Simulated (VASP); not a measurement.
# HgS (F-43m) in VASP: a series of runs, part 2 of 2

VASP 6.6.1. The steps go on from the part before.

## (4) Single point, PBE0(alpha)

The input, POSCAR:

```
HgS
1.0
    0.0000000000      2.9258500000      2.9258500000
    2.9258500000      0.0000000000      2.9258500000
    2.9258500000      2.9258500000      0.0000000000
Hg S
1 1
Direct
    0.0000000000      0.0000000000      0.0000000000
    0.7500000000      0.7500000000      0.7500000000
```

The input, INCAR.step1:

```
ALGO = Normal
EDIFF = 1E-5
ENCUT = 520
GGA = PE
ISIF = 2
ISMEAR = -1
LASPH = T
LREAL = F
LWAVE = T
NBANDS = 16
NELM = 60
PREC = Accurate
SIGMA = 0.05
```

The input, INCAR.step2:

```
AEXX = 0.05
ALGO = Normal
EDIFF = 1E-6
ENCUT = 520
GGA = PE
HFRCUT = -1
ISIF = 2
ISMEAR = -1
ISTART = 1
LASPH = T
LCHARG = F
LHFCALC = T
LREAL = F
LWAVE = F
NBANDS = 16
NELM = 60
PREC = Accurate
PRECFOCK = Fast
SIGMA = 0.05
```

The input, KPOINTS:

```
k-points
0
Gamma
  4 4 4
```

Potentials or basis: VASP PAW PBE potentials, release 64 (Hg, S).

On the command line:

```console
cat potpaw_PBE.64/Hg/POTCAR potpaw_PBE.64/S/POTCAR > POTCAR
cp INCAR.step1 INCAR
mpirun -np 1 vasp_std > vasp.out
cp INCAR.step2 INCAR
mpirun -np 1 vasp_std > vasp.out
```

OUTCAR:

```text
AEXX = 0.05
   EDIFF = 1E-6
   ENCUT = 520
   GGA = PE
   ISIF = 2
   ISMEAR = -1
   ISTART = 1
   LASPH = T
   LHFCALC = T
   LREAL = F
   NELM = 60
   PREC = Accurate
   PRECFOCK = Fast

 ion  position               nearest neighbor table
   1  0.000  0.000  0.000-   2 2.53   2 2.53   2 2.53   2 2.53
   2  0.750  0.750  0.750-   1 2.53   1 2.53   1 2.53   1 2.53

  LATTYP: Found a face centered cubic cell.
 ALAT       =     5.8517000000

  Lattice vectors:

 A1 = (   0.0000000000,   2.9258500000,   2.9258500000)
 A2 = (   2.9258500000,   0.0000000000,   2.9258500000)
 A3 = (   2.9258500000,   2.9258500000,   0.0000000000)

Analysis of symmetry for initial positions (statically):
=====================================================================
 Subroutine PRICEL returns:
 Original cell was already a primitive cell.

 Routine SETGRP: Setting up the symmetry group for a
 face centered cubic supercell.

 Subroutine GETGRP returns: Found 24 space group operations
 (whereof 24 operations were pure point group operations)
 out of a pool of 48 trial point group operations.

The static configuration has the point symmetry T_d .

Analysis of symmetry for dynamics (positions and initial velocities):
=====================================================================
 Subroutine PRICEL returns:
 Original cell was already a primitive cell.

 Routine SETGRP: Setting up the symmetry group for a
 face centered cubic supercell.

 Subroutine GETGRP returns: Found 24 space group operations
 (whereof 24 operations were pure point group operations)
 out of a pool of 48 trial point group operations.

The dynamic configuration has the point symmetry T_d .

 Subroutine INISYM returns: Found 24 space group operations
 (whereof 24 operations are pure point group operations),
 and found     1 'primitive' translations

[... 104 lines left out ...]
   PRECFOCK=fast      Normal, Fast or Accurate (Low or Medium for compatibility)
   ENCUT4O =  -1.0   cutoff for four orbital integrals eV
   NKREDX  =     1    reduce k-point grid by
   NKREDY  =     1    reduce k-point grid by
   NKREDZ  =     1    reduce k-point grid by
   AEXX    =    0.0500 exact exchange contribution
   HFSCREEN=    0.0000 screening length (either q_TF or 0.3 A-1)
   HFSCREENC=   0.0000 screening length for correlation (either q_TF or 0.3 A-1)
   ENCUTFOCK=  -1.0 apply spherical cutoff to Coloumb kernel
   IVDW    =     0    specifies the selected vdW correction
   LEPSILON=     F    determine dielectric tensor
   LRPA    =     F    only Hartree local field effects (RPA)
 non-spin polarized calculation
  energy-cutoff  :      520.00
  volume of cell :       50.09
 maximum number of plane-waves:      1363
 NGX is ok and might be reduce to    32
  NGX = 18; NGY = 18; NGZ = 18

 number of electron      17.9999999 magnetization

 Free energy of the ion-electron system (eV)
  ---------------------------------------------------
  ext. energy  EPLUGINS =         0.00000000
  ---------------------------------------------------
  free energy    TOTEN  =        -4.81856876 eV

  energy without entropy =       -4.81556994  energy(sigma->0) =       -4.81706935

 E-fermi :   2.0397     XC(G=0):  -8.8994

 val. band max:        2.0049749721   @ k =   0.0000   0.0000   0.0000
 cond. band min:       3.6822300901   @ k =   0.2500   0.0000   0.0000
 fundamental gap:      1.6772551180
 Fermi energy:         2.0397275910

 k-point     1 :       0.0000    0.0000    0.0000
  band No.  band energies     occupation
      1     -11.5933      2.00000
      2      -5.3555      2.00000
      3      -5.3555      2.00000
      4      -5.3555      2.00000
      5      -4.4426      2.00000
      6      -4.4426      2.00000
[... 129 lines left out ...]
      3      -4.8666      2.00000
      4      -4.5557      2.00000
      5      -4.5053      2.00000
      6      -3.6536      2.00000
[... 8 lines left out ...]
     15      15.1947      0.00000
     16      15.2461      0.00000

------------------------ aborting loop because EDIFF is reached ----------------------------------------

  FORCE on cell =-STRESS in cart. coord.  units (eV):
  Direction    XX          YY          ZZ          XY          YZ          ZX
  --------------------------------------------------------------------------------------
  -------------------------------------------------------------------------------------
  Total        1.3859698      1.3859698      1.3859698     -0.0000000     -0.0000000      0.0000000
  in kB       44.3280046     44.3280046     44.3280046     -0.0000000     -0.0000000      0.0000000
  external PRESSURE =      44.3280046 kB  Pullay stress =       0.0000000 kB

 VOLUME and BASIS-vectors are now :
 -----------------------------------------------------------------------------
  energy-cutoff  :      520.00
  volume of cell :       50.09
      direct lattice vectors                 reciprocal lattice vectors
     0.000000000  2.925850000  2.925850000    -0.170890510  0.170890510  0.170890510
     2.925850000  0.000000000  2.925850000     0.170890510 -0.170890510  0.170890510
     2.925850000  2.925850000  0.000000000     0.170890510  0.170890510 -0.170890510

 POSITION                                       TOTAL-FORCE (eV/Angst)
 -----------------------------------------------------------------------------------
      0.00000      0.00000      0.00000        -0.000000     -0.000000     -0.000000
      4.38877      4.38877      4.38877         0.000000      0.000000      0.000000
 -----------------------------------------------------------------------------------
    total drift:                               -0.000042     -0.000041     -0.000038

  FREE ENERGIE OF THE ION-ELECTRON SYSTEM (eV)
  ---------------------------------------------------
  free  energy   TOTEN  =        -4.8185687569 eV

  energy  without entropy=       -4.8155699363  energy(sigma->0) =       -4.81706935
```

OUTCAR.step1:

```text
EDIFF = 1E-5
   ENCUT = 520
   GGA = PE
   ISIF = 2
   ISMEAR = -1
[... 355 lines left out ...]
 -----------------------------------------------------------------------------------
      0.00000      0.00000      0.00000         0.000000      0.000000      0.000000
      4.38877      4.38877      4.38877        -0.000000     -0.000000     -0.000000
 -----------------------------------------------------------------------------------
    total drift:                                0.000000      0.000000      0.000000

  FREE ENERGIE OF THE ION-ELECTRON SYSTEM (eV)
  ---------------------------------------------------
  free  energy   TOTEN  =        -4.4515606673 eV

  energy  without entropy=       -4.4485703263  energy(sigma->0) =       -4.45006550
```

Wall time 88 s (1 thread of AMD EPYC 9R45 (Zen 5), shared host); peak memory 0.15 GiB.

Results:

| Property | Result |
| --- | --- |
| Free energy | -4.8186 eV |
| Pressure | 4.4 GPa |
| Band gap on the k mesh | none (metal or under the smearing width) |

Caveat: the k mesh is coarse (spacing up to 0.46 Å⁻¹), so the values aren't converged, least of all with exact exchange; the PAW data sets were made with another functional, which shifts forces and pressure a little.

## (5) For comparison

An earlier run on the cell as given: functional PBEsol; potentials or basis VASP PAW PBE potentials, release 64 (Hg, S); cutoff 520 eV; k mesh 8 × 8 × 8; occupations fermi-dirac, width 0.05 eV; no spin polarisation.

- Pressure: 1.2 GPa
- Band gap on the k mesh: none (metal or under the smearing width)

## (6) Summary

| task | level | potentials or basis | cell | k mesh | cutoff (eV) | share of exact exchange | grid for exact exchange (PRECFOCK) | exchange at q = 0 | ladder | mesh quality | gap on the mesh (eV) | pressure (GPa) | relaxed volume (Å³/atom) |
| --- | --- | --- | --- | --- | --- | --- | --- | --- | --- | --- | --- | --- | --- |
| relaxation of cell and atoms | PBE | VASP PAW PBE potentials, release 64 (Hg_sv_GW, S_GW) | relaxed | 8 × 8 × 8 | 680 | - | - | - | - | not flagged | none | 0.0 | 26.88 |
| relaxation of cell and atoms | PBE | VASP PAW PBE potentials, release 64 (Hg_sv_GW, S_GW) | relaxed | 8 × 8 × 8 | 630 | - | - | - | - | not flagged | none | 0.0 | 26.91 |
| single point | PBE0(alpha) | VASP PAW PBE potentials, release 64 (Hg, S) | as given | 4 × 4 × 4 | 520 | 0.05 | Fast | truncated | - | coarse | none | 4.4 | - |
| single point | PBEsol | VASP PAW PBE potentials, release 64 (Hg, S) | as given | 8 × 8 × 8 | 520 | - | - | - | free | not flagged | none | 1.2 | - |

Alike in all rows: no spin polarisation; smearing fermi-dirac 0.05 eV.

Caveats: some runs use coarse meshes; the PAW data sets were made with another functional, which shifts forces and pressure a little (some runs).

Absolute energies hang on the potentials; compare differences alone.
